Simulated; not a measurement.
The system is TaSeS.

```
Ta Se S
1.0
     3.43333    0.00000    0.00000
    -1.71666    2.97335    0.00000
     0.00000    0.00000    6.39995
Ta Se S
1 1 1
Direct
  0.00000 0.00000 0.01060
  0.66667 0.33333 0.74391
  0.33333 0.66667 0.24549
```

The cell comes from a database or a generator and needn't be the stable form of this composition.

Base run:

```yaml
Program: an electronic-structure code
Functional: PBEsol
Potentials_or_basis: built-in PAW
Cutoff: "420 eV (not typed: the program's choice for these potentials)"
k_mesh: 9 × 9 × 4
Occupations: fermi-dirac, width 0.05 eV
Spin: no spin polarisation
```

Its results: band gap on the k mesh none (metal or under the smearing width); pressure -4.4 GPa; largest force 0.425 eV/Å.

Problem. The run is repeated on the same cell with these changes: hubbard terms from none to Ta d U = 6 eV; hubbard projectors from none to ortho-atomic (the default). What comes out?

Solution. Band gap on the k mesh none (metal or under the smearing width); pressure -1.5 GPa; largest force 0.332 eV/Å.

Caveats: spin-orbit coupling is left out, which moves the levels of the heavy elements; this functional lacks dispersion, which binds the layers, so the pressure and a relaxed spacing across them are unreliable; the PAW data sets come from PBE, with cores solved anew for the run's functional, which leaves a small shift of forces and pressure; U without spin polarisation on a metal has little footing (some runs).

Wall times with 3 atoms in the input: PBEsol band structure, 22 s; PBEsol+U band structure, 23 s. They ran on 2 threads of Intel Xeon at 2.5 GHz (Skylake/Cascade Lake). Launch command: `dft run input.yaml --threads 2 --pin off --max-ram 5632MiB --backend cpu --events-out ev --progress --plain --runs-dir out`. Each time covers all that its run computed. The hosts were shared, so the times are rough. The program was a development build.
